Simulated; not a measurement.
Input and command of a plane-wave DFT calculation:

```yaml
crystal:
  lattice:
    - [-3.9235341455, -1.9617670727, -1.9617670727]
    - [-1.9617670727, -3.9235341455, 1.9617670727]
    - [-3.9235341455, 1.9617670727, 1.9617670727]
  atoms:
    - { symbol: Pd, position: [0.6666666667, 0.6666666667, 0.0] }
    - { symbol: Pd, position: [0.3333333333, 0.3333333333, 0.0] }
    - { symbol: Pd, position: [0.0, 0.0, 0.0] }
    - { symbol: Pd, position: [0.8333333333, 0.3333333333, 0.5] }
    - { symbol: Rh, position: [0.5, 1.0, 0.5] }
    - { symbol: Pd, position: [0.1666666667, 0.6666666667, 0.5] }
basis:
  ecutwfc: 420
kpoints:
  mp_grid: { grid: [10, 10, 8] }
hamiltonian:
  xc: pbe
scf:
  occupations: { method: gaussian, width: 0.1 }
output:
  forces: true
  stress: true
  eigenvalues: true
relax:
  adjacent_minimum: "off"
  f_tol: 0.015
  max_steps: 60
  cell: { stress_tol: 0.15 }
```

```bash
dft run input.yaml --threads 1 --pin off --max-ram 2560MiB --backend cpu --events-out ev --progress --plain --runs-dir out
```

Processor: Arm Neoverse V1, 1 thread, on a host shared with other jobs.

Question: Estimate time, memory and problem size.

Answer: About 4.8 min on 1 thread of Arm Neoverse V1, on a shared host, peak memory 1 GiB. It solves 65 bands at 227 k points (the mesh reduced by the symmetry that the task leaves, which can be less than the crystal's) with about 1743 plane waves (on the last cell), in 25 SCF iterations over 4 ionic steps.
